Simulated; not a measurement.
Below is a relaxed structure of GePd2. The cell was found from a structure generator's guess, not taken from experiment.

The calculation used DFT PBE, scalar-relativistic, plane waves, PAW. Cutoff 420 eV, Γ-centred mesh, Gaussian smearing, no spin polarisation.

```
Ge Pd
1.0
     0.00000    3.00013    3.00013
     3.00013    0.00000    3.00013
     3.00013    3.00013    0.00000
Ge Pd
1 2
Direct
  0.75000 0.75000 0.75000
  0.25000 0.25000 0.25000
  0.50000 0.50000 0.50000
```

Energies over the elements count from the elements' standard structures at the same level, with no fitted energy shifts.

Task: What space group does it have?

Result: F-43m (No. 216). Conventional cell: a = 6.000 Å. Around Ge lie 4 Pd at 2.60 Å and 6 Pd at 3.00 Å; Pd on its first site is surrounded by 4 Pd at 2.60 Å and 6 Ge at 3.00 Å; Pd on its second site has 4 Ge at 2.60 Å and 4 Pd at 2.60 Å.

Task: What is its formation energy per atom?

Result: −0.10 eV/atom.

Task: Is it a metal?

Result: Yes, bands cross the Fermi level on the 14×14×14 mesh.

The last run used a 14×14×14 mesh for its 3-atom cell and Gaussian smearing of 0.10 eV. A structure relaxed within its symmetry needn't be a true minimum. Another cell of GePd2 relaxed alike, in P-62m (a Materials Project cell), lies 0.43 eV/atom lower, so this cell isn't the stable form at this level.

Wall time of the runs, where recorded: PBE single point (2 runs, 3 atoms), 2.5 to 11 s each; PBE cell relaxation (3 runs, 3 to 9 atoms), 5.8 s to 5.1 min each. They ran on one thread of Arm Neoverse V2. Each time covers all that its run computed. The hosts were shared with other jobs. The program was a development build.
